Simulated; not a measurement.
# WSeS: further runs, part 2 of 2

The steps go on from the part before.

## Step 3: Band structure, r2SCAN

input.yaml

```yaml
crystal:
  lattice:
    - [3.2478306547, 0.0, 0.0]
    - [-1.6239153274, 2.8127038542, 0.0]
    - [0.0, 0.0, 22.77338267]
  atoms:
    - { symbol: W, position: [0.3333333333, 0.6666666667, 0.4513228] }
    - { symbol: W, position: [0.0, 0.0, 0.15054715] }
    - { symbol: Se, position: [0.0, 0.0, 0.37720394] }
    - { symbol: Se, position: [0.0, 0.0, 0.52538137] }
    - { symbol: S, position: [0.3333333333, 0.6666666667, 0.21810246] }
    - { symbol: S, position: [0.3333333333, 0.6666666667, 0.08304627] }
hamiltonian:
  xc: r2scan
  pseudopotentials: { kind: paw }
kpoints:
  mp_grid: { grid: [9, 9, 2] }
  band_path:
    path:
      - [[0.0, 0.0, 0.0], [0.5, 0.0, 0.0], [0.3333333333, 0.3333333333, 0.0], [0.0, 0.0, 0.0], [0.0, 0.0, 0.5], [0.5, 0.0, 0.5], [0.3333333333, 0.3333333333, 0.5], [0.0, 0.0, 0.5]]
      - [[0.5, 0.0, 0.5], [0.5, 0.0, 0.0]]
      - [[0.3333333333, 0.3333333333, 0.0], [0.3333333333, 0.3333333333, 0.5]]
    npoints: 14
scf:
  occupations: { method: fermi_dirac, width: 0.05 }
  n_extra_bands: 15
output:
  forces: true
  stress: true
  eigenvalues: true
  fatbands: false
```

Potentials or basis: built-in PAW.

Launch:

```console
$ dft run input.yaml --threads 2 --pin off --max-ram 5632MiB --backend cpu --events-out ev --progress --plain --runs-dir out
```

Log:

```text
Warning: RAYON_NUM_THREADS=2 ignored (pool sized by the plan → 2); use --threads N
scf.n_extra_bands = 15 over 36 filled bands (N_el = 72.0): the run solves 51 bands
Engine: dft, aarch64-unknown-linux-gnu
Pseudopotentials: kind: paw
Pseudopotential: W, paw, valence charge 14, recommended cutoff 500 eV (meta_gga), W.paw
Pseudopotential: Se, paw, valence charge 16, recommended cutoff 500 eV (meta_gga), Se.paw
Pseudopotential: S, paw, valence charge 6, recommended cutoff 500 eV (meta_gga), S.paw
Functional definition: r2SCAN
  parameter k0 = 0.174
  parameter k1 = 0.065
  parameter a1 = 4.9479
  exchange = r2scan_x(k0 = k0, k1 = k1, a1 = a1)
  correlation = r2scan_c
Crystal: 6 atoms, lattice volume = 208.039 Å³
Basis set: ecut = 500 eV, 5213 PW (Γ), exchange–correlation on 96×96×720 points (64 copies of the dense FFT grid, shifted against one another)
Bands: 51, of which v1, the nominal top of the filled ones, is band 36 counted from 1 (35 counted from 0)
Symmetry: 6 space group operations
Space group: P3m1 (ITA 156), of the structure as read, at distance tolerance 5.9e-5 Å
k-points: 24 of 162 (time reversal used)
Non-local potential: W, projectors of the file, l = 0: 3, l = 1: 2, l = 2: 2, l = 3: 1
Non-local potential: Se, projectors of the file, l = 0: 2, l = 1: 2, l = 2: 3, l = 3: 1
Non-local potential: S, projectors of the file, l = 0: 2, l = 1: 2, l = 2: 2
PAW form: soft (Blöchl's): semilocal exchange-correlation on the pseudo side does not see the compensation charge
PAW frozen core: W, regenerated for the run's functional (the file was generated under x = pbe(κ = 0.804, μ = 0.2195149727645171), c = pbe(β = 0.06672455060314922))
PAW frozen core: Se, regenerated for the run's functional (the file was generated under x = pbe(κ = 0.804, μ = 0.2195149727645171), c = pbe(β = 0.06672455060314922))
PAW frozen core: S, regenerated for the run's functional (the file was generated under x = pbe(κ = 0.804, μ = 0.2195149727645171), c = pbe(β = 0.06672455060314922))
PAW one-centre angular grid: W, 590 points (default); XC on 160 Gauss nodes
PAW one-centre angular grid: Se, 590 points (default); XC on 160 Gauss nodes
PAW one-centre angular grid: S, 302 points (default); XC on 160 Gauss nodes
Initial density: superposition of atomic densities (neutral atoms: chi_scale 0, normalization atom), corrected by the library's trained network
Initial wavefunctions: pseudopotential atomic-orbital guess
Functional: x = r2scan, c = r2scan; τ floored in thin density (d = 2e-4 eV/Å³)
SCF iter   1: F=—  HF=-33566.779968 eV  |F-HF|=—  |Δ(HF+E_count)|=         —  Δρ=5.15e-3  dr2=5.30e-2  dr2_τ=1.23e-1  ethr=1.77e-3  ⟨swp⟩=8.4  Hψ=5807  notcnv=0  defer=58
preconditioner: auto → Resta (q_TF=auto, 2.286 Å⁻¹)  ε∞=3.0  [insulator: Δε(μ)=0.892 eV  Ē_g=11.034 eV  σ=0.050 eV  W_gap=1.00  n_scr=34 (ndim 8)  ℏωp=15.4 eV  f_vac=0.433  D(μ)=0.00/eV (n_scr^D=0)  ε∞_Penn≈3.0  vacuum switching on, ρ_ref=8.8e-3 e/Å³]
SCF iter   2: F=—  HF=-33566.908177 eV  |F-HF|=—  |Δ(HF+E_count)|=   1.28e-1  Δρ=3.21e-3  dr2=2.56e-2  dr2_τ=2.34e-3  ethr=7.35e-5  ⟨swp⟩=3.5  Hψ=2972  notcnv=0  defer=176
SCF iter   3: F=—  HF=-33566.910981 eV  |F-HF|=—  |Δ(HF+E_count)|=   2.80e-3  Δρ=2.02e-3  dr2=5.45e-3  dr2_τ=4.45e-4  ethr=3.55e-5  ⟨swp⟩=2.0  Hψ=1432  notcnv=0  defer=176
SCF iter   4: F=—  HF=-33566.915469 eV  |F-HF|=—  |Δ(HF+E_count)|=   4.49e-3  Δρ=9.58e-4  dr2=5.15e-3  dr2_τ=1.69e-4  ethr=7.58e-6  ⟨swp⟩=2.5  Hψ=1822  notcnv=0  defer=176
SCF iter   5: F=—  HF=-33566.915715 eV  |F-HF|=—  |Δ(HF+E_count)|=   2.47e-4  Δρ=1.94e-4  dr2=6.62e-5  dr2_τ=9.02e-6  ethr=7.15e-6  ⟨swp⟩=2.1  Hψ=1245  notcnv=0  defer=176
SCF iter   6: F=—  HF=-33566.915800 eV  |F-HF|=—  |Δ(HF+E_count)|=   8.52e-5  Δρ=8.39e-5  dr2=1.75e-5  dr2_τ=2.83e-6  ethr=9.20e-8  ⟨swp⟩=3.1  Hψ=2205  notcnv=0  defer=176
SCF iter   7: F=—  HF=-33566.915813 eV  |F-HF|=—  |Δ(HF+E_count)|=   1.33e-5  Δρ=4.45e-5  dr2=4.76e-6  dr2_τ=2.76e-7  ethr=2.43e-8  ⟨swp⟩=2.1  Hψ=1464  notcnv=0  defer=176
SCF iter   8: F=—  HF=-33566.915825 eV  |F-HF|=—  |Δ(HF+E_count)|=   1.17e-5  Δρ=1.49e-5  dr2=6.40e-7  dr2_τ=4.07e-8  ethr=6.60e-9  ⟨swp⟩=2.2  Hψ=1485  notcnv=0  defer=176
SCF iter   9: F=—  HF=-33566.915826 eV  |F-HF|=—  |Δ(HF+E_count)|=   1.29e-6  Δρ=5.66e-6  dr2=1.54e-7  dr2_τ=4.08e-9  ethr=8.88e-10  ⟨swp⟩=3.1  Hψ=2237  notcnv=0  defer=176
SCF iter  10: F=-33566.915827 eV  HF=-33566.915827 eV  |F-HF|=4.09e-8  |Δ(HF+E_count)|=   1.70e-7  Δρ=3.03e-6  dr2=8.07e-8  dr2_τ=2.94e-9  ethr=1.39e-10  ⟨swp⟩=16.0  Hψ=6573  notcnv=0
SCF 1 converged in 10 iterations: F = -33566.915827 eV  dr2 = 8.07e-8
NSCF: frozen V_eff on 129 k-points
SCF converged after 10 iterations
Free energy (F): -33566.915827 eV
Harris-Foulkes:  -33566.915827 eV  (|F-HF|=4.09e-8)
Internal energy: -33566.915819 eV  (E = F + TS)
E sigma→0 (E₀):  -33566.915823 eV
Entropy (-TS):   -0.000007 eV (-0.001 meV/atom)
Fermi energy:    4.687296 eV
--- Per-component energies (eV) ---
  E_band       = -1659.346163
  E_kinetic    = 1355.616666
  E_local      = -51047.652909  (includes V_loc(G=0)·N_el)
  E_nonlocal   = -1130.758529
  E_hartree    = 24951.416766
  E_xc         = -879.200165
  E_vxc        = -921.996340  (∫ρ·V_xc dr)
  E_paw        = -22255.732588  (= ΣΔE_a)
  E_vpaw       = 136.303739  (= ΣTr[D̂ρ^β])
  E_aug_tail   = -0.000518  (compensation charges beyond the density's cutoff)
  E_vtau       = 46.332935  (kinetic-family band-sum trace: ∫τ·v_τ [+ j·A + Jᵃ·Aᵃ] dr)
  E_ewald      = 15444.320429
  E_core_change = -4.924972  (= ΣΔE_core)
  E_smearing   = -0.000007  (= −TS)
  E_closure    = 0.000000  (closes the sum)
  Σ components = -33566.915827   (vs F -33566.915827, Δ=0.00e0)
--- Forces (eV/Å), atoms counted from 1 ---
  atom   1  W      0.00000000    -0.00000000    -0.01072201
  atom   2  W      0.00000000     0.00000000     0.01135377
  atom   3  Se     0.00000000    -0.00000000     0.01920160
  atom   4  Se    -0.00000000     0.00000000    -0.02787477
  atom   5  S      0.00000000    -0.00000000     0.00742785
  atom   6  S      0.00000000    -0.00000000     0.00053354
  max |Σ_I F_I| component: 8.00e-5 eV/Å
--- Stress (GPa, compression-positive) ---
       -0.170069      -0.000000      -0.000000
       -0.000000      -0.170069       0.000000
       -0.000000       0.000000      -0.155225
  P = ⅓ Tr σ = -0.1651 GPa (-1.651 kbar)
--- Band table (eV; the first three rows and the last of 24) ---
  k-point 0: bands = ["-72.4515", "-71.5992", "-44.1491", "-44.1491", "-44.1483", "-44.1483", "-44.1179", "-44.1179", "-44.1160", "-44.1160", "-44.1046", "-44.1017", "-36.0378", "-35.9514", "-35.9514", "-35.2714", "-35.0948", "-35.0948", "-11.7938", "-11.3335", "-10.0530", "-9.9751", "-2.9064", "-2.3543", "0.3234", "0.3234", "1.2938", "1.5833", "1.5833", "1.8609", "1.8609", "2.0129", "3.0709", "3.0709", "3.5993", "4.0067", "6.4432", "6.4432", "6.6719", "6.6719", "7.5214", "7.5214", "7.6448", "7.6448", "8.9128", "9.3092", "9.6924", "10.2385", "11.1914", "12.3529", "12.6252"]
  k-point 1: bands = ["-72.4515", "-71.5992", "-44.1491", "-44.1491", "-44.1483", "-44.1483", "-44.1179", "-44.1179", "-44.1160", "-44.1160", "-44.1046", "-44.1017", "-36.0379", "-35.9514", "-35.9514", "-35.2714", "-35.0948", "-35.0948", "-11.7938", "-11.3335", "-10.0531", "-9.9751", "-2.9064", "-2.3543", "0.3234", "0.3234", "1.2938", "1.5833", "1.5833", "1.8609", "1.8609", "2.0129", "3.0709", "3.0709", "3.5994", "4.0067", "6.4432", "6.4432", "6.6719", "6.6719", "7.5214", "7.5214", "7.6448", "7.6448", "8.9197", "9.2844", "9.7154", "10.2439", "11.1729", "12.3057", "12.6253"]
  k-point 2: bands = ["-72.4499", "-71.5976", "-44.1490", "-44.1485", "-44.1484", "-44.1476", "-44.1181", "-44.1180", "-44.1164", "-44.1161", "-44.1043", "-44.1014", "-36.0315", "-35.9858", "-35.9594", "-35.2642", "-35.1290", "-35.1027", "-11.6006", "-11.1299", "-9.9763", "-9.8832", "-2.6795", "-2.1000", "-0.1473", "0.5096", "0.6837", "1.2975", "1.2987", "1.3838", "2.0543", "2.1265", "2.7438", "3.0169", "3.5242", "3.8238", "6.3529", "6.3609", "6.4986", "6.8030", "6.9827", "7.2191", "7.3991", "7.8396", "9.5264", "9.7782", "10.0834", "10.9108", "11.5262", "12.6020", "13.0555"]
  k-point 23: bands = ["-72.4358", "-71.5835", "-44.1470", "-44.1451", "-44.1450", "-44.1447", "-44.1204", "-44.1194", "-44.1177", "-44.1174", "-44.1017", "-44.0984", "-36.1680", "-36.1367", "-35.9770", "-35.3088", "-35.2787", "-35.2020", "-9.5211", "-9.2601", "-8.7528", "-8.6977", "-2.3063", "-1.9442", "-1.4829", "-1.3542", "-1.0445", "-0.5463", "-0.3950", "0.1852", "0.3516", "0.6599", "1.2142", "1.6259", "3.4680", "4.2481", "5.1260", "6.1806", "7.0480", "7.3774", "7.6539", "8.0597", "9.0475", "9.6941", "10.5498", "10.5817", "10.7990", "11.3838", "13.3942", "13.4886", "14.7396"]
```

It took 73 s on 2 threads of Arm Neoverse V2, shared host; peak memory 1.3 GiB.

What came out:

```yaml
Free_energy: -33566.9158 eV
Largest_force: 0.028 eV/Å
Band_gap_on_the_k_mesh: 0.88 eV, direct
Band_gap_along_the_path: 0.88 eV, direct
```

Forces on the atoms (eV/Å):
```
W    0.000  0.000 -0.011
W    0.000  0.000  0.011
Se   0.000  0.000  0.019
Se   0.000  0.000 -0.028
S    0.000  0.000  0.007
S    0.000  0.000  0.001
```

Levels at the corners of the path, in eV from the valence-band top:
```tsv
point	band 34	band 35	band 36	band 37	band 38	band 39
Γ	-1.18	-0.65	-0.24	2.20	2.20	2.42
M	-1.63	-1.11	-0.89	1.99	2.45	2.78
K	-2.62	-0.78	0.00	0.88	1.93	2.80
Γ	-1.18	-0.65	-0.24	2.20	2.20	2.42
A	-1.18	-0.65	-0.24	2.20	2.20	2.42
L	-1.63	-1.11	-0.89	1.99	2.45	2.78
H	-2.62	-0.78	0.00	0.88	1.93	2.80
A	-1.18	-0.65	-0.24	2.20	2.20	2.42
L	-1.63	-1.11	-0.89	1.99	2.45	2.78
M	-1.63	-1.11	-0.89	1.99	2.45	2.78
K	-2.62	-0.78	0.00	0.88	1.93	2.80
H	-2.62	-0.78	0.00	0.88	1.93	2.80
```

Caveat: spin-orbit coupling is left out, which moves the levels of the heavy elements; the PAW data sets come from PBE, with cores solved anew for the run's functional, which leaves a small shift of forces and pressure.
